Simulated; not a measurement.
# Computed properties of ZnIn2O4 (Fd-3m)

All numbers come from a plane-wave code. The values are computed, non-magnetic, and not measurements.

ZnIn2O4 (Fd-3m) from a database of computed structures, relaxed with r2SCAN. It is cubic, Fd-3m (No. 227); conventional cell a = 8.925 Å, 12.70 Å³ an atom. Around Zn lie 4 O at 2.02 Å; around In lie 6 O at 2.18 Å; around O lie 1 Zn at 2.02 Å and 3 In at 2.18 Å.

Gaps on the r2SCAN cell, each the least over its mesh and the special points:
```tsv
level	k mesh	gap (eV)	kind	edges	least direct gap (eV)
PBE	6×6×6	1.38	indirect	L → Γ	1.39
PBE+SOC	6×6×6	1.38	indirect	L → Γ	1.39
r2SCAN	6×6×6	1.92	indirect	L → Γ	1.94
HSE06	4×4×4	2.95	indirect	L → Γ	2.97
PBE0	4×4×4	3.64	indirect	L → Γ	3.66
```
PBE: smearing of 0.02 eV; the others have fixed occupations.
Wave cutoffs: 420 eV, 500 eV (r2SCAN).

With HSE06 the valence top lies at L and the conduction bottom at Γ, 2.95 eV higher; the smallest vertical gap, at Γ, is 2.97 eV. Least and direct gap differ so little that the kind isn't settled. Spin-orbit coupling changes the PBE gap by -0.005 eV, to 1.38 eV.

r2SCAN covers 35 % of the step from PBE to HSE06. Spin-orbit coupling moves PBE's least or direct gap by up to 0.005 eV, so it can be left out where a tenth of an eV counts. Direct and least gap lie within 0.04 eV at some levels, so the kind of gap isn't settled.

r2SCAN (ground state on 4×4×4): The electronic dielectric tensor ε∞ is 4.22 in all directions. Born charges, averaged over directions: Zn +2.40, In +3.08, O -2.14 e. The program notes that the ground state's band table doesn't vouch for all the bands that the response reads.

Only the levels marked +SOC include spin-orbit coupling.

The meshes of the hybrids are coarse, so their gaps aren't converged to the digits shown.

Run times: 8 timed runs behind this (inputs of 14 atoms) took 4.7 s to 1.8 min of wall time each (median 16 s), on one NVIDIA H100 GPU, with 2 threads of AMD EPYC 7R13 (Zen 3). Among them: PBE band structure, 4.7 s; PBE relaxation, 11 s; r2SCAN single point, 12 s; r2SCAN relaxation, 17 s; HSE06 single point, 1.8 min; PBE0 single point, 1.8 min. The times give a sense of scale, and aren't a controlled comparison. The hosts were shared, and the program was a development build.
